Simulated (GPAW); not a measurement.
Input of a GPAW 26.7.0 run:

File run.py:

```python
from ase.dft.bandgap import bandgap
from ase.io import read, write
from ase.units import GPa
from gpaw import GPAW, PW

atoms = read('MgSe.xyz')

calc = GPAW(mode=PW(800),
            xc='LDA',
            kpts={'size': (7, 7, 7), 'gamma': True},
            occupations={'name': 'fermi-dirac', 'width': 0.05},
            setups={'Mg': '2'},
            nbands=-8,
            convergence={'density': 1e-05, 'energy': 1e-05},
            maxiter=150,
            txt='gpaw.txt')
atoms.calc = calc
energy = atoms.get_potential_energy()
forces = atoms.get_forces()
stress = atoms.get_stress()
calc.write('gs.gpw')
write('result.traj', atoms)
print(f'Energy: {energy:.6f} eV')
print('Forces (eV/A):')
print(forces.round(4))
print('Stress (GPa):', (stress / GPa).round(3))
print('Fermi level:', round(calc.get_fermi_level(), 4), 'eV')
print(f'Gap: {bandgap(calc)[0]:.4f} eV, direct: {bandgap(calc, direct=True)[0]:.4f} eV')

path = atoms.cell.bandpath('GXWKGLUWLK,UX', npoints=60, eps=1e-4)
bs_calc = calc.fixed_density(kpts=path, symmetry='off', nbands=-18,
                             convergence={'bands': 'CBM+6.0', 'eigenstates': 1e-6}, txt='bands.txt')
bs = bs_calc.band_structure()
bs.write('bs.json')
print(f'Gap on the path: {bandgap(bs_calc)[0]:.4f} eV')
```

Contents of MgSe.xyz:

```xyz
2
Lattice="0.0000000000 2.7255000000 2.7255000000 2.7255000000 0.0000000000 2.7255000000 2.7255000000 2.7255000000 0.0000000000" Properties=species:S:1:pos:R:3 pbc="T T T"
Se     2.7255000000      2.7255000000      2.7255000000
Mg     0.0000000000      0.0000000000      0.0000000000
```

Potentials or basis: the program's PAW data sets (release 1.2.1) made for this functional, other valence, pw.

Command:

```console
$ OMP_NUM_THREADS=1 python run.py
```

**Question.** Predict the pressure.

**Answer.** -1.4 GPa.

**Question.** Estimate the band gap on the k mesh.

**Answer.** 1.83 eV, indirect (least direct gap 2.36 eV).

**Question.** Estimate the band gap along the path.

**Answer.** 1.62 eV, indirect (least direct gap 2.36 eV).

Levels at the corners of the path, in eV from the valence-band top:
```tsv
point	band 1	band 2	band 3	band 4	band 5	band 6	band 7	band 8
Γ	-12.99	0.00	0.00	0.00	2.36	7.57	7.57	7.57
X	-11.54	-4.30	-1.80	-1.80	1.62	4.02	11.56	11.90
W	-11.51	-3.34	-3.34	-2.59	4.44	6.82	7.61	7.61
K	-11.55	-3.80	-3.37	-1.43	2.90	6.30	8.86	9.78
Γ	-12.99	0.00	0.00	0.00	2.36	7.57	7.57	7.57
L	-11.87	-4.99	-0.53	-0.53	3.69	5.98	5.98	8.46
U	-11.55	-3.80	-3.37	-1.43	2.90	6.30	8.86	9.78
W	-11.51	-3.34	-3.34	-2.59	4.44	6.82	7.61	7.61
L	-11.87	-4.99	-0.53	-0.53	3.69	5.98	5.98	8.46
K	-11.55	-3.80	-3.37	-1.43	2.90	6.30	8.86	9.78
U	-11.55	-3.80	-3.37	-1.43	2.90	6.30	8.86	9.78
X	-11.54	-4.30	-1.80	-1.80	1.62	4.02	11.56	11.90
```

Caveat: the mesh misses the band edges, which the band path finds closer together.

The LDA band structure behind this (2 atoms in its input) took 31 s of wall time on one thread of Arm Neoverse V2. The host was shared, so the time is rough.
